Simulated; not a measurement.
# Thorium, fcc: convergence with the plane-wave cutoff

Computed with an electronic-structure code, PBE, scalar-relativistic PAW, on the cell held at the measured volume (a = 5.084 Å; spin not included). Errors count from a run at 420 eV on a Γ-centred 18×18×18 mesh with Fermi-Dirac smearing of 0.1 eV, extrapolated to zero width. Fixed here: mesh 11×11×11, Fermi-Dirac width 0.1 eV. The pressure holds a Pulay correction and is unreliable far below the recommended cutoff. The SCF starts from atomic densities corrected by a trained network.

```json
{"cutoff (eV)": "150", "E(σ→0) error (meV/atom)": "5357.0", "P (GPa)": "5.69", "SCF iterations": "6"}
{"cutoff (eV)": "200", "E(σ→0) error (meV/atom)": "1930.4", "P (GPa)": "1.67", "SCF iterations": "6"}
{"cutoff (eV)": "250", "E(σ→0) error (meV/atom)": "463.2", "P (GPa)": "-1.04", "SCF iterations": "6"}
{"cutoff (eV)": "300", "E(σ→0) error (meV/atom)": "76.3", "P (GPa)": "-1.12", "SCF iterations": "6"}
{"cutoff (eV)": "350", "E(σ→0) error (meV/atom)": "9.7", "P (GPa)": "-1.18", "SCF iterations": "6"}
{"cutoff (eV)": "420", "E(σ→0) error (meV/atom)": "3.5", "P (GPa)": "-1.18", "SCF iterations": "6"}
{"cutoff (eV)": "600", "E(σ→0) error (meV/atom)": "2.5", "P (GPa)": "-1.19", "SCF iterations": "6"}
{"cutoff (eV)": "800", "E(σ→0) error (meV/atom)": "2.4", "P (GPa)": "-1.19", "SCF iterations": "6"}
```

**Question.** What does the run at 500 give (cutoff)?

**Answer.** E(σ→0) error (meV/atom): 2.8; P (GPa): -1.19; SCF iterations: 6.

Within 5 meV/atom of the last row: from 420 eV on.

Timing: 10 timed runs behind this took 1.1 to 6.4 s of wall time each (median 1.8 s), on one thread of Intel Xeon Platinum 8259CL (Skylake/Cascade Lake). Launch command: `dft run input.yaml --threads 1 --pin off --max-ram 3584MiB --backend cpu --events-out ev --progress --plain --runs-dir out`. The hosts were shared, so the times are rough. The program was a development build.
